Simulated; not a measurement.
# WN2: equation of state

An exercise on one series of results from a longer session: the logs are not shown, and one member is left open.

Method: DFT LDA, scalar-relativistic.

4 further runs of the same task are left out: 4 that didn't finish.

## The system as given

Symmetry: R-3m, No. 166, trigonal system. The conventional cell has a = 2.890 Å, b = 2.890 Å, c = 16.400 Å, α = 90.00°, β = 90.00°, γ = 120.00°. Around W (site symmetry -3m) lie 6 W at 2.89 Å and 8 N at 2.90 to 3.06 Å. N (site symmetry 3m) is surrounded by 3 N at 1.70 Å.

Structure file:

```xyz
3
Lattice="1.4450 0.8343 5.4667 -1.4450 0.8343 5.4667 0.0000 -1.6685 5.4667" Properties=species:S:1:pos:R:3 pbc="T T T"
W     0.0000    0.0000    0.0000
N     0.0000    0.0000    2.9028
N     0.0000    0.0000   13.4972
```

Atoms are numbered in the order of the input: W1, N2, N3.

The first run:

input.yaml

```yaml
crystal:
  lattice:
    - [1.4155012024, 0.8172400003, 5.3550739929]
    - [-1.4155012024, 0.8172400003, 5.3550739929]
    - [0.0, -1.6344800005, 5.3550739929]
  atoms:
    - { symbol: W, position: [0.0, 0.0, 0.0] }
    - { symbol: "N", position: [0.177, 0.177, 0.177] }
    - { symbol: "N", position: [0.823, 0.823, 0.823] }
kpoints:
  mp_grid: { grid: [16, 16, 16] }
  band_path:
    path:
      - [0.0, 0.0, 0.0]
      - [0.5, 0.5, 0.5]
      - [0.8178067099, 0.1821932901, 0.5]
      - [0.5, -0.1821932901, 0.1821932901]
      - [0.5, 0.0, 0.0]
      - [0.0, 0.0, 0.0]
      - [0.341096645, -0.341096645, 0.0]
      - [0.658903355, 0.0, 0.341096645]
      - [0.5, 0.0, 0.5]
    npoints: 5
scf:
  occupations: { method: fermi_dirac, width: 0.08 }
hamiltonian:
  xc: lda
  pseudopotentials: { kind: all_electron, lapw: { basis_error: 0.0005 } }
output:
  forces: true
  stress: true
  eigenvalues: true
```

Run with:

```console
dft run input.yaml --threads 1 --pin off --max-ram 4096MiB --backend cpu --events-out ev --progress --plain --runs-dir out
```

Steps of the session up to this table: Volume × 0.94, LAPW; Volume × 0.94, PAW; Volume × 0.98, LAPW; Volume × 0.98, PAW; Volume × 1.01, LAPW; Volume × 1.01, PAW; Volume × 1.04, LAPW; Volume × 1.04, PAW.

One of the session's tables, all rows but one given; the rest of the session is left out.

```
method  volume (Å³/atom)  F above the lowest (meV/atom)  pressure (GPa)  largest force (eV/Å)
  LAPW            12.390                            0.0          -22.02                 0.551
  LAPW            12.917                           79.8          -26.31                 0.353
  LAPW            13.312                          148.1          -28.92                 0.215
  LAPW            13.708                          222.2          -31.08                 0.087
   PAW            12.390                            0.0          -22.07                 0.548
   PAW            12.917                           79.9          -26.35                 0.351
   PAW            13.312                          148.3          -28.95                 0.213
   PAW            13.708                              ?               ?                     ?
```

Estimate the missing values for PAW, 13.708.

**Answer.** F above the lowest (meV/atom): 222.5; pressure (GPa): -31.10; largest force (eV/Å): 0.086. In the column «F above the lowest (meV/atom)» it is the highest.

Caveats from the session: Warnings in the runs' records: gradients without spin orbit.

Run times: 8 timed runs behind this (inputs of 3 atoms) took 11 s to 3.6 min of wall time each (median 1.8 min), on one thread of Arm Neoverse V2. The hosts were shared, so the times are rough. The program was a development build.
